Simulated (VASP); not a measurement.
Here is a VASP 6.6.1 calculation.

Contents of INCAR:

```
SYSTEM = BiSe
PREC     = Accurate       ! precision mode
ENCUT    = 500            ! plane-wave cutoff, eV
EDIFF    = 1E-6           ! SCF threshold, eV
ISMEAR   = 0              ! smearing method
SIGMA    = 0.02           ! smearing width, eV
LREAL    = .FALSE.        ! projectors in reciprocal space
LASPH    = .TRUE.         ! aspherical terms in the spheres
NELM     = 100            ! most SCF steps
ALGO     = Normal         ! electronic algorithm
ISIF     = 2              ! what is computed and relaxed
LWAVE    = .FALSE.        ! write WAVECAR
LCHARG   = .FALSE.        ! write CHGCAR
GGA      = PE             ! functional
NBANDS   = 18             ! bands
```

KPOINTS

```
regular mesh
0
G
  4 4 4
  0 0 0
```

The input POSCAR:

```
BiSe
1.0
    0.0000000000      2.9950000000      2.9950000000
    2.9950000000      0.0000000000      2.9950000000
    2.9950000000      2.9950000000      0.0000000000
Bi Se
1 1
Direct
    0.0000000000      0.0000000000      0.0000000000
    0.5000000000      0.5000000000      0.5000000000
```

Potentials or basis: VASP PAW PBE potentials, release 64 (Bi_d_GW, Se_GW).

Run with:

```console
$ cat potpaw_PBE.64/Bi_d_GW/POTCAR potpaw_PBE.64/Se_GW/POTCAR > POTCAR
$ mpirun -np 1 vasp_std > vasp.out
```

**Question.** Estimate the pressure.

**Answer.** 6.0 GPa.

**Question.** Predict the band gap on the k mesh.

**Answer.** None (metal or under the smearing width).

Caveat: the k mesh is coarse (spacing up to 0.45 Å⁻¹), so the values aren't converged; spin-orbit coupling is left out, which moves the levels of the heavy elements.

The PBE single point behind this (2 atoms in its input) took 12 s of wall time on one MPI rank of Intel Xeon Platinum 8488C (Sapphire Rapids). The host was shared with other jobs.
